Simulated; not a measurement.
Cell and atoms are relaxed with the symmetry kept. Start:

```cif
data_structure
_symmetry_space_group_name_H-M 'P4/mmm'
_symmetry_Int_Tables_number 123
_cell_length_a 4.0539
_cell_length_b 4.0539
_cell_length_c 4.0919
_cell_angle_alpha 90.000
_cell_angle_beta 90.000
_cell_angle_gamma 90.000
_cell_volume 67.25
loop_
_atom_site_label
_atom_site_type_symbol
_atom_site_symmetry_multiplicity
_atom_site_Wyckoff_symbol
_atom_site_fract_x
_atom_site_fract_y
_atom_site_fract_z
_atom_site_occupancy
Sr1 Sr 1 a 0.00000 0.00000 0.00000 1
Nb1 Nb 1 d 0.50000 0.50000 0.50000 1
N1 N 1 c 0.50000 0.50000 0.00000 1
O1 O 2 e 0.50000 0.00000 0.50000 1
```

Theory: DFT PBEsol, scalar-relativistic, plane waves, PAW.

Settings: cutoff 420 eV, Γ-centred mesh 10×10×10 on the computed 5-atom cell, Gaussian smearing of 0.10 eV; no spin polarisation.

Problem. What does it relax to?

Solution. The volume goes down by 0.39 Å³/atom to 13.06 Å³/atom, and the energy falls by 6.9 meV/atom. Final structure:
```xyz
5
Lattice="4.0099 0.0000 0.0000 0.0000 4.0099 0.0000 0.0000 0.0000 4.0601" Properties=species:S:1:pos:R:3 pbc="T T T"
Sr    0.0000    0.0000    0.0000
Nb    2.0050    2.0050    2.0301
N     2.0050    2.0050    0.0000
O     2.0050    0.0000    2.0301
O     0.0000    2.0050    2.0301
```

Cost: 1 run of about 1.9 core-minutes, on Arm Neoverse V1 (shared hosts).